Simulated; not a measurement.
**Calculated Ta-181 nuclear quadrupole resonance for Ta2O5**

Cell: a computed structure from the Materials Project (it need not be an observed phase), atoms as given.

```cif
data_Ta2O5
_symmetry_space_group_name_H-M 'Pm'
_symmetry_Int_Tables_number 6
_cell_length_a 6.2274
_cell_length_b 3.8754
_cell_length_c 7.4249
_cell_angle_alpha 90.000
_cell_angle_beta 90.001
_cell_angle_gamma 90.000
loop_
_atom_site_label
_atom_site_type_symbol
_atom_site_symmetry_multiplicity
_atom_site_Wyckoff_symbol
_atom_site_fract_x
_atom_site_fract_y
_atom_site_fract_z
Ta1 Ta 1 a 0.0022 0.0000 0.0003
Ta2 Ta 1 a 0.0028 0.0000 0.5007
Ta3 Ta 1 a 0.5342 0.0000 0.2503
Ta4 Ta 1 a 0.4708 0.0000 0.7503
O5 O 1 b 0.0086 0.5000 0.0012
O6 O 1 b 0.0089 0.5000 0.4991
O7 O 1 b 0.5699 0.5000 0.2505
O8 O 1 b 0.4414 0.5000 0.7505
O9 O 1 a 0.3188 0.0000 0.0635
O10 O 1 a 0.8805 0.0000 0.2504
O11 O 1 a 0.6952 0.0000 0.5683
O12 O 1 a 0.3203 0.0000 0.4387
O13 O 1 a 0.1280 0.0000 0.7504
O14 O 1 a 0.6937 0.0000 0.9338
```

One atom of each set is listed.

Computed with an electronic-structure code: DFT, r2SCAN, plane waves and PAW (field gradients read without the response of the frozen cores, which leaves them typically 4 to 6 % off), scalar-relativistic, 500 eV cutoff, Γ-centred 4×6×4 k-points, Fermi–Dirac smearing 0.02 eV.

Ta-181: I = 7/2, Q = 3170 mb (year-2017 value). Static lattice, zero field.

Q: At which frequencies do the Ta-181 NQR lines lie?

A: For I = 7/2 and η = 0 the lines are |C_Q|/14 times 1, 2 and 3; η shifts the lowest up most. At large η the states mix, and weaker lines appear at sums of the main ones; lines under 5 % of the strongest are left out.

```csv
site,atoms,V_zz (10²¹ V/m²),C_Q (MHz),η,line frequencies (MHz)
Ta1,1,-31.1,-2381,0.88,"313.1, 414.3, 467.7"
Ta2,1,-31.1,-2382,0.88,"313.2, 413.7, 468.3"
Ta3,1,-46.7,-3577,0.77,"465.1, 566.2, 717.6, 1031"
Ta4,1,-46.5,-3565,0.94,"473.5, 648.9, 692.1"
```

At this cell the r2SCAN pressure is -7 GPa, so with r2SCAN the cell would shrink if it were relaxed. The entry's cell may itself be off. The largest force is 0.3 eV/Å, so the atoms aren't at the calculated equilibrium and relaxing them would move these values. Without spin–orbit coupling the gradients at and beside Ta can be off by some per cent, at some sites by more.

The run took 69 s of wall time (69 s of CPU time) and 0.96 GiB at its peak, on 1 thread of Intel Xeon Platinum 8488C (Sapphire Rapids) (x86_64; 16 cores open to the job, memory cap 3.0 GiB, no GPU), a shared host with a load of 0.2 a core.
